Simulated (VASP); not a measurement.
# GdSi2 (P6/mmm) in VASP: a series of runs, part 2 of 2

VASP 6.6.1. The steps go on from the part before.

## Step 4: Single point, PBE, collinear spin, ferromagnetic start

INCAR

```
PREC = Accurate
ENCUT = 700
EDIFF = 1E-6
ISMEAR = 1
SIGMA = 0.2
LREAL = F
LASPH = T
NELM = 100
ALGO = Normal
ISIF = 2
LWAVE = F
LCHARG = F
ISPIN = 2
MAGMOM = 7 0 0
LORBIT = 11
LMAXMIX = 6
GGA = PE
ADDGRID = F
```

KPOINTS

```
Automatic mesh
0
Gamma
  4 4 4
```

POSCAR

```
GdSi2
1.0
    4.0593057695      0.0000000000      0.0000000000
   -2.0296528848      3.5154619181      0.0000000000
    0.0000000000      0.0000000000      4.0714962500
Gd Si
1 2
Direct
    0.0000000000      0.0000000000      0.0000000000
    0.3333333333      0.6666666667      0.5000000000
    0.6666666667      0.3333333333      0.5000000000
```

Potentials or basis: VASP PAW PBE potentials, release 64 (Gd_3, Si), 4f in core.

The run is started by

```
> cat potpaw_PBE.64/Gd_3/POTCAR potpaw_PBE.64/Si/POTCAR > POTCAR
> mpirun -np 1 vasp_std > vasp.out
```

OUTCAR:

```text
PREC = Accurate
   ENCUT = 700
   EDIFF = 1E-6
   ISMEAR = 1
   LREAL = F
   LASPH = T
   NELM = 100
   ISIF = 2
   ISPIN = 2
   LORBIT = 11
   GGA = PE

 Found     12 irreducible k-points:

 Following reciprocal coordinates:
            Coordinates               Weight
  0.000000  0.000000  0.000000      1.000000
  0.250000 -0.000000  0.000000      6.000000
  0.500000 -0.000000  0.000000      3.000000
  0.250000  0.250000  0.000000      6.000000
  0.000000  0.000000  0.250000      2.000000
  0.250000 -0.000000  0.250000     12.000000
   k-points           NKPTS =     12   k-points in BZ     NKDIM =     12   number of bands    NBANDS=     16
   number of dos      NEDOS =    301   number of ions     NIONS =      3
   total plane-waves  NPLWV =  46656
   dimension x,y,z NGX =    36 NGY =   36 NGZ =   36
   dimension x,y,z NGXF=    72 NGYF=   72 NGZF=   72
   ions per type =               1   2
   NGX,Y,Z   is equivalent  to a cutoff of  14.74, 14.74, 14.70 a.u.
   NGXF,Y,Z  is equivalent  to a cutoff of  29.49, 29.49, 29.40 a.u.
 SYSTEM =  unknown system
   PREC   = accura    normal or accurate (medium, high low for compatibility)
   ISTART =      0    job   : 0-new  1-cont  2-samecut
   ICHARG =      2    charge: 1-file 2-atom 10-const
   ISPIN  =      2    spin polarized calculation?
   LNONCOLLINEAR =      F non collinear calculations
   LSORBIT =      F    spin-orbit coupling
   LASPH  =      T    aspherical Exc in radial PAW
   ENCUT  =  700.0 eV  51.45 Ry    7.17 a.u.   8.76  8.76  8.78*2*pi/ulx,y,z
   NELM   =    100;   NELMIN=  2; NELMDL= -5     # of ELM steps
   EDIFF  = 0.1E-05   stopping-criterion for ELM
[... 8 lines left out ...]
   TEBEG  =    0.0;   TEEND  =   0.0 temperature during run
   PSTRESS=    0.0 pullay stress
   NELECT =      17.0000    total number of electrons
   NUPDOWN=      -1.0000    fix difference up-down
   EMIN   =  10.00;   EMAX   =-10.00  energy-range for DOS
   EFERMI =   0.00;   METHOD = LEGACY
   ISMEAR =     1;   SIGMA  =   0.20  broadening in eV -4-tet -1-fermi 0-gaus
   EFERMI_NEDOS =   21; number of points for ismear=-14 and -15
   IALGO  =     38    algorithm
   IMIX   =      4    mixing-type and parameters
     AMIX     =   0.40;   BMIX     =  1.00
     AMIX_MAG =   1.60;   BMIX_MAG =  1.00
  volume/ion in A,a.u.               =      19.37       130.70
  Fermi-wavevector in a.u.,A,eV,Ry     =   1.086830  2.053811 16.071203  1.181200
  Thomas-Fermi vector in A             =   2.222976
   LORBIT       =     11    0 simple, 1 ext, 2 COOP (PROOUT), +10 PAW based schemes
   GGA     = PE    functional components
   LHFCALC =     F    Hartree Fock is set to
[... 30 lines left out ...]
 Fermi energy:         7.2365214227

 spin component 1

 k-point     1 :       0.0000    0.0000    0.0000
  band No.  band energies     occupation
      1     -14.9578      1.00000
      2     -14.9193      1.00000
      3     -14.9193      1.00000
      4      -5.0979      1.00000
      5       3.6457      1.00000
      6       3.6457      1.00000
[... 91 lines left out ...]
      3     -14.9364      1.00000
      4      -3.9780      1.00000
      5       1.0458      1.00000
      6       3.0381      1.00000
[... 8 lines left out ...]
     15      11.7585      0.00000
     16      12.6419      0.00000

 [... further k-points ...]

 spin component 2

 k-point     1 :       0.0000    0.0000    0.0000
  band No.  band energies     occupation
      1     -14.9577      1.00000
      2     -14.9192      1.00000
      3     -14.9192      1.00000
      4      -5.0977      1.00000
      5       3.6459      1.00000
      6       3.6459      1.00000
[... 91 lines left out ...]
      3     -14.9362      1.00000
      4      -3.9778      1.00000
      5       1.0460      1.00000
      6       3.0385      1.00000
[... 8 lines left out ...]
     15      11.7586      0.00000
     16      12.6427      0.00000

 [... further k-points ...]
[... 5 lines left out ...]
  --------------------------------------------------------------------------------------
  -------------------------------------------------------------------------------------
  Total        1.0965849      1.0965849     -0.1002961     -0.0000000      0.0000000      0.0000000
  in kB       30.2388062     30.2388062     -2.7657082     -0.0000000      0.0000000      0.0000000
  external PRESSURE =      19.2373014 kB  Pullay stress =       0.0000000 kB

 VOLUME and BASIS-vectors are now :
 -----------------------------------------------------------------------------
  energy-cutoff  :      700.00
  volume of cell :       58.10
      direct lattice vectors                 reciprocal lattice vectors
     4.059305769  0.000000000  0.000000000     0.246347542  0.142228820  0.000000000
    -2.029652885  3.515461918  0.000000000     0.000000000  0.284457640  0.000000000
     0.000000000  0.000000000  4.071496250     0.000000000  0.000000000  0.245609952

 POSITION                                       TOTAL-FORCE (eV/Angst)
 -----------------------------------------------------------------------------------
      0.00000      0.00000      0.00000        -0.000000      0.000000      0.000000
     -0.00000      2.34364      2.03575         0.000000      0.000000      0.000000
      2.02965      1.17182      2.03575        -0.000000      0.000000      0.000000
 -----------------------------------------------------------------------------------
    total drift:                               -0.000000      0.000000     -0.000000

  FREE ENERGIE OF THE ION-ELECTRON SYSTEM (eV)
  ---------------------------------------------------
  free  energy   TOTEN  =       -17.2406965595 eV

  energy  without entropy=      -17.2343376391  energy(sigma->0) =      -17.23857692

 total charge

# of ion       s       p       d       tot
------------------------------------------
    1        0.207   6.361   1.267   7.834
    2        0.777   0.903   0.000   1.680
    3        0.777   0.903   0.000   1.680
--------------------------------------------------
tot          1.761   8.166   1.267  11.194

 magnetization (x)

# of ion       s       p       d       tot
------------------------------------------
    1        0.000   0.000   0.000   0.000
    2        0.000   0.000   0.000   0.000
    3        0.000   0.000   0.000   0.000
--------------------------------------------------
tot          0.000   0.000   0.000   0.000
```

OSZICAR:

```text
N       E                     dE             d eps       ncg     rms          rms(c)
DAV:   1     0.524570846017E+02    0.52457E+02   -0.90687E+03   768   0.119E+03
DAV:   2    -0.966586916680E+01   -0.62123E+02   -0.58163E+02   872   0.216E+02
DAV:   3    -0.119690669778E+02   -0.23032E+01   -0.22457E+01  1096   0.282E+01
DAV:   4    -0.119930571439E+02   -0.23990E-01   -0.23982E-01   856   0.335E+00
DAV:   5    -0.119933657853E+02   -0.30864E-03   -0.30862E-03  1112   0.393E-01    0.296E+01
DAV:   6    -0.168164043599E+02   -0.48230E+01   -0.13851E+00   896   0.752E+00    0.150E+01
DAV:   7    -0.172310054227E+02   -0.41460E+00   -0.77308E-01   824   0.538E+00    0.923E+00
DAV:   8    -0.172524632614E+02   -0.21458E-01   -0.21609E-01   856   0.272E+00    0.172E+00
DAV:   9    -0.172464850081E+02    0.59783E-02   -0.68867E-02   856   0.173E+00    0.467E-01
DAV:  10    -0.172413797343E+02    0.51053E-02   -0.48617E-03   992   0.483E-01    0.222E-01
DAV:  11    -0.172407486161E+02    0.63112E-03   -0.57364E-04   864   0.175E-01    0.128E-01
DAV:  12    -0.172406971520E+02    0.51464E-04   -0.46182E-05   976   0.434E-02    0.514E-02
DAV:  13    -0.172406957762E+02    0.13758E-05   -0.13702E-05   920   0.264E-02    0.133E-02
DAV:  14    -0.172406965595E+02   -0.78325E-06   -0.20716E-06   904   0.118E-02
   1 F= -.17240697E+02 E0= -.17238577E+02  d E =-.635892E-02  mag=     0.0002
```

stdout:

```text
POSCAR found type information on POSCAR GdSi
 POSCAR found :  2 types and       3 ions
 scaLAPACK will be used
 LDA part: xc-table for (Slater+PW92), standard interpolation
 POSCAR, INCAR and KPOINTS ok, starting setup
 FFT: planning ... GRIDC
 FFT: planning ... GRID_SOFT
 FFT: planning ... GRID
 WAVECAR not read
 entering main loop
```

It took 19 s on 1 thread of Intel Xeon 6975P-C (Granite Rapids), shared host; peak memory 0.25 GiB.

The run converged, but some of its settings lie outside the range that counts as converged, so its numbers aren't taken as properties of the crystal.

What came out:

- Free energy: -17.2407 eV
- Pressure: 1.9 GPa
- Band gap on the k mesh: none (metal or under the smearing width)
- Net moment: 0.00 μB per cell
- Valence electrons inside the program's atomic spheres: Gd 7.83; Si 1.68

Caveat: the k mesh is coarse (spacing up to 0.45 Å⁻¹), so the values aren't converged; spin-orbit coupling is left out, which moves the levels of the heavy elements; the 4f electrons are frozen in the core as for a trivalent ion, so they carry no moment and show no levels.

## Step 5: Single point, PBE, collinear spin, ferromagnetic start

INCAR is that of step 4.

KPOINTS is that of step 4.

POSCAR

```
GdSi2
1.0
    4.0593057695      0.0000000000      0.0000000000
   -2.0296528848      3.5154619181      0.0000000000
    0.0000000000      0.0000000000      4.0714962500
Gd Si
1 2
Direct
   -0.0267610000     -0.0101090000     -0.0196210000
    0.3365580000      0.6714760000      0.4973430000
    0.6613110000      0.3313430000      0.4971510000
```

Potentials or basis: VASP PAW PBE potentials, release 64 (Gd_3, Si), 4f in core.

The run is started by

```
> cat potpaw_PBE.64/Gd_3/POTCAR potpaw_PBE.64/Si/POTCAR > POTCAR
> mpirun -np 1 vasp_std > vasp.out
```

OUTCAR:

```text
PREC = Accurate
   ENCUT = 700
   EDIFF = 1E-6
   ISMEAR = 1
   LREAL = F
   LASPH = T
   NELM = 100
   ISIF = 2
   ISPIN = 2
   LORBIT = 11
   GGA = PE

 Found     36 irreducible k-points:

 Following reciprocal coordinates:
            Coordinates               Weight
  0.000000  0.000000  0.000000      1.000000
  0.250000 -0.000000  0.000000      2.000000
  0.000000  0.250000  0.000000      2.000000
 -0.250000  0.250000  0.000000      2.000000
  0.500000 -0.000000  0.000000      1.000000
  0.000000  0.500000  0.000000      1.000000
   k-points           NKPTS =     36   k-points in BZ     NKDIM =     36   number of bands    NBANDS=     16
[... 324 lines left out ...]
  volume of cell :       58.10
      direct lattice vectors                 reciprocal lattice vectors
     4.059305769  0.000000000  0.000000000     0.246347542  0.142228820  0.000000000
    -2.029652885  3.515461918  0.000000000     0.000000000  0.284457640  0.000000000
     0.000000000  0.000000000  4.071496250     0.000000000  0.000000000  0.245609952

 POSITION                                       TOTAL-FORCE (eV/Angst)
 -----------------------------------------------------------------------------------
      1.94154      3.47992      3.99161         0.320974      0.158037      0.626726
      0.00333      2.36055      2.02493        -0.392937     -0.358158     -0.315450
      2.01195      1.16482      2.02415         0.071963      0.200121     -0.311276
 -----------------------------------------------------------------------------------
    total drift:                               -0.000052     -0.000010     -0.000020

  FREE ENERGIE OF THE ION-ELECTRON SYSTEM (eV)
  ---------------------------------------------------
  free  energy   TOTEN  =       -17.1977637944 eV

  energy  without entropy=      -17.1917491966  energy(sigma->0) =      -17.19575893

 total charge

# of ion       s       p       d       tot
------------------------------------------
    1        0.208   6.364   1.274   7.846
    2        0.777   0.904   0.000   1.681
    3        0.777   0.904   0.000   1.681
--------------------------------------------------
tot          1.762   8.172   1.274  11.208

 magnetization (x)

# of ion       s       p       d       tot
------------------------------------------
    1        0.000   0.000   0.000   0.000
    2        0.000   0.000   0.000   0.000
    3        0.000   0.000   0.000   0.000
--------------------------------------------------
tot          0.000   0.000   0.000   0.000
```

OSZICAR:

```text
N       E                     dE             d eps       ncg     rms          rms(c)
DAV:   1     0.496706763573E+02    0.49671E+02   -0.86554E+03  2304   0.114E+03
DAV:   2    -0.988861150581E+01   -0.59559E+02   -0.56015E+02  2768   0.216E+02
DAV:   3    -0.119400291806E+02   -0.20514E+01   -0.20128E+01  3264   0.274E+01
DAV:   4    -0.119600174489E+02   -0.19988E-01   -0.19955E-01  2624   0.322E+00
DAV:   5    -0.119602803366E+02   -0.26289E-03   -0.26287E-03  3248   0.371E-01    0.297E+01
DAV:   6    -0.167727792954E+02   -0.48125E+01   -0.13923E+00  2728   0.759E+00    0.150E+01
DAV:   7    -0.171876669859E+02   -0.41489E+00   -0.78768E-01  2440   0.542E+00    0.927E+00
DAV:   8    -0.172096656489E+02   -0.21999E-01   -0.21940E-01  2680   0.274E+00    0.173E+00
DAV:   9    -0.172035737881E+02    0.60919E-02   -0.69795E-02  2576   0.174E+00    0.467E-01
DAV:  10    -0.171984465345E+02    0.51273E-02   -0.48126E-03  3216   0.482E-01    0.223E-01
DAV:  11    -0.171978196346E+02    0.62690E-03   -0.57993E-04  2640   0.175E-01    0.128E-01
DAV:  12    -0.171977641345E+02    0.55500E-04   -0.46239E-05  3200   0.434E-02    0.520E-02
DAV:  13    -0.171977629880E+02    0.11466E-05   -0.14226E-05  2728   0.270E-02    0.137E-02
DAV:  14    -0.171977637944E+02   -0.80647E-06   -0.20954E-06  2848   0.118E-02
   1 F= -.17197764E+02 E0= -.17195759E+02  d E =-.601460E-02  mag=     0.0002
```

It took 44 s on 1 thread of Intel Xeon 6975P-C (Granite Rapids), shared host; peak memory 0.29 GiB.

These settings aren't checked as converged: the numbers below hold their error.

Results:

- Free energy: -17.1978 eV
- Pressure: 2.2 GPa
- Largest force: 0.722 eV/Å
- Band gap on the k mesh: none (metal or under the smearing width)
- Net moment: 0.00 μB per cell
- Valence electrons inside the program's atomic spheres: Gd 7.85; Si 1.68

Caveat: the k mesh is coarse (spacing up to 0.45 Å⁻¹), so the values aren't converged; spin-orbit coupling is left out, which moves the levels of the heavy elements; the 4f electrons are frozen in the core as for a trivalent ion, so they carry no moment and show no levels.
